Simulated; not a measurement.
# CuCl: the cost of one run

Method: DFT r²SCAN, scalar-relativistic, plane waves, PAW.

3 further runs of the same task are left out: 2 that didn't finish, 1 set aside as unsound or not needed.

## 1. The structure to begin with

Symmetry: F-43m, No. 216, cubic system. Conventional cell: a = 5.356 Å, b = 5.356 Å, c = 5.356 Å, α = 90.00°, β = 90.00°, γ = 90.00°. Cu (site symmetry -43m) has 4 Cl at 2.32 Å as nearest neighbours. Cl (site symmetry -43m) has 4 Cu at 2.32 Å as nearest neighbours.

As a file:

```cif
data_structure
_symmetry_space_group_name_H-M 'F-43m'
_symmetry_Int_Tables_number 216
_cell_length_a 5.3565
_cell_length_b 5.3565
_cell_length_c 5.3565
_cell_angle_alpha 90.000
_cell_angle_beta 90.000
_cell_angle_gamma 90.000
_cell_volume 153.69
loop_
_atom_site_label
_atom_site_type_symbol
_atom_site_symmetry_multiplicity
_atom_site_Wyckoff_symbol
_atom_site_fract_x
_atom_site_fract_y
_atom_site_fract_z
_atom_site_occupancy
Cu1 Cu 4 a 0.00000 0.00000 0.00000 1
Cl1 Cl 4 c 0.25000 0.25000 0.25000 1
```

An earlier run at r²SCAN left this cell at 19.211 Å³/atom and 0.02 GPa (12×12×12 mesh).

The changes: atom 2 (Cl) moved 0.08 Å along y; strain e4 = +0.02, atoms carried along; all atoms moved at random (σ = 0.1 Å), cell strained at random (1 %).

## 2. Atom 2 (Cl) moved 0.08 Å along y

input.yaml reads:

```yaml
crystal:
  lattice:
    - [0.0, 2.6782434428, 2.6782434428]
    - [2.6782434428, 0.0, 2.6782434428]
    - [2.6782434428, 2.6782434428, 0.0]
  atoms:
    - { symbol: Cu, position: [0.0, 0.0, 0.0] }
    - { symbol: Cl, position: [0.7649351621, 0.7350648379, 0.7649351621] }
basis:
  ecutwfc: 500
  ecutrho_ratio: 4
kpoints:
  mp_grid: { grid: [12, 12, 12] }
hamiltonian:
  xc: r2scan
scf:
  occupations: { method: gaussian, width: 0.05 }
output:
  forces: true
  stress: true
  eigenvalues: true
  write_density: true
  write_potential: true
  elf: true
  volumetric_format: npy
```

Launch:

```console
dft run input.yaml --threads 4 --pin off --max-ram 7168MiB --backend cpu --events-out ev --progress --plain --runs-dir out
```

What time and memory should one allow on 4 threads of Intel Xeon 6975P-C (Granite Rapids), shared host?

About 5.2 s, with a peak of 0.72 GiB.
